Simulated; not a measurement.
**YAgSb₂ (P4/nmm), symmetry broken, then relaxed**

All numbers below come from DFT LDA, scalar-relativistic, plane waves, PAW. Settings: plane waves to 420 eV, k-mesh 8×8×4 (Γ-centred), Gaussian smearing 0.15 eV. No spin polarisation. Energies are free energies at this smearing, counted from the undisturbed cell; pressure is positive in compression.

The undisturbed cell (relaxed at this level; it needn't be the usual structure):

```
CELL_PARAMETERS angstrom
4.25108 0.00000 0.00000
0.00000 4.25108 0.00000
0.00000 0.00000 10.09486
ATOMIC_POSITIONS crystal
Y 0.00000 0.50000 0.76177
Y 0.50000 0.00000 0.23823
Ag 0.00000 0.00000 0.50000
Ag 0.50000 0.50000 0.50000
Sb 0.00000 0.00000 0.00000
Sb 0.50000 0.50000 0.00000
Sb 0.00000 0.50000 0.31707
Sb 0.50000 0.00000 0.68293
```

The atoms are displaced (Å, in the unstrained cell):

```csv
atom,ux,uy,uz
Y1,0.000,0.150,-0.006
Y2,0.000,0.150,-0.006
Ag3,0.000,0.150,-0.006
Ag4,0.000,0.150,-0.006
Sb5,0.000,0.150,-0.006
Sb6,-0.003,-1.049,0.041
Sb7,0.000,0.150,-0.006
Sb8,0.000,0.150,-0.006
```

Cell and atoms are then relaxed.

Task: Does the relaxation return to the undisturbed structure?

Result: Yes (up to a choice of domain or origin): same space group and volume, and an energy 0.0 meV/atom from it. The disturbance itself cost 653.3 meV/atom. The final space group reads P4/nmm (tolerance 0.05 Å) and the volume changes by 0.05 %.

Final structure:

```xyz
8
Lattice="4.2464 0.0000 0.0000 0.0000 4.2497 -0.0019 0.0000 -0.0045 10.1145" Properties=species:S:1:pos:R:3 pbc="T T T"
Y     0.0000    2.1232    7.7064
Y     2.1232    4.2480    2.4056
Ag    0.0000    0.0004    5.0568
Ag    2.1232    2.1245    5.0568
Sb    0.0000    4.2412   10.1123
Sb    2.1232    2.1158   10.1133
Sb    4.2464    2.1240    3.2068
Sb    2.1232   -0.0010    6.9068
```

The relaxation, step by step (energy from the first step; small jumps at an unchanged geometry come where the plane waves are selected anew for the new cell):

| step | ΔE (meV/atom) | largest force component (eV/Å) | pressure (GPa) |
| --- | --- | --- | --- |
| 1 | 0.0 | 9.521 | 12.95 |
| 2 | -375.4 | 5.758 | 4.29 |
| 3 | -533.9 | 3.112 | 0.90 |
| 4 | -602.5 | 1.557 | -0.18 |
| 5 | -635.9 | 0.732 | -0.15 |
| 6 | -652.0 | 0.192 | 0.25 |
| 7 | -653.2 | 0.008 | -0.01 |
| 8 | -653.2 | 0.008 | -0.02 |

Cost: 3 runs of about 33 core-minutes in all, on Arm Neoverse V1 (shared hosts).